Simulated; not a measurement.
**Electric field gradients in NaInSe2**

```
CELL_PARAMETERS angstrom
1.99843 1.15379 6.95269
-1.99843 1.15379 6.95269
0.00000 -2.30759 6.95269
ATOMIC_POSITIONS crystal
Na 0.50000 0.50000 0.50000
In 0.00000 0.00000 0.00000
Se 0.74074 0.74074 0.74074
Se 0.25926 0.25926 0.25926
```

Atoms are numbered in the order listed.

The cell is the one relaxed in the Materials Project (mp-22473), not relaxed further here; entries there can be hypothetical.

Methods: DFT, r2SCAN, all-electron PAW with datasets made for the crystal, scalar-relativistic; DFT, r2SCAN, PAW with the program's default frozen-core files, scalar-relativistic.

For the crystal-made all-electron datasets (AE datasets): a Γ-centred 7×7×7 k mesh, Fermi–Dirac smearing of 0.03 eV, cutoff 240 eV (chosen by the program for this cell), no spin polarisation. PAW takes a cutoff of 500 eV at this cell (files made with PBE, cores remade for this functional). The runs share mesh, smearing and spin set-up.

No spin–orbit coupling: at heavy atoms the gradients can be off by tens of per cent for that reason.

Vzz is the principal value of largest size of the traceless field-gradient tensor, in 10²¹ V/m², and η = (Vxx − Vyy)/Vzz with |Vzz| ≥ |Vyy| ≥ |Vxx|.

Problem. Give the field gradient at each independent site.

Solution. 
| site | site symmetry | Vzz (η), AE datasets | Vzz (η), PAW |
| --- | --- | --- | --- |
| Na1 | -3m | -0.18 (η = 0.00) | -0.17 (η = 0.00) |
| In2 | -3m | 0.69 (η = 0.00) | 0.65 (η = 0.00) |
| Se3 | 3m | -4.64 (η = 0.00) | -4.61 (η = 0.00) |

Problem. Taking Q(In-113) = 0.76 b, what quadrupole coupling constant follows at In2 from AE datasets?

Solution. Cq = eQVzz/h = 24.180 MHz × 0.76 × (0.69) = 12.7 MHz.

Cost: of two timed runs behind this (inputs of 4 atoms), the shorter took 48 s of wall time and the longer 66 s, on one thread (processor not recorded). Launch command: `dft run input.yaml --threads 1 --pin off --max-ram 4096MiB --backend cpu --events-out ev --progress --plain --runs-dir out`. The program was a development build.
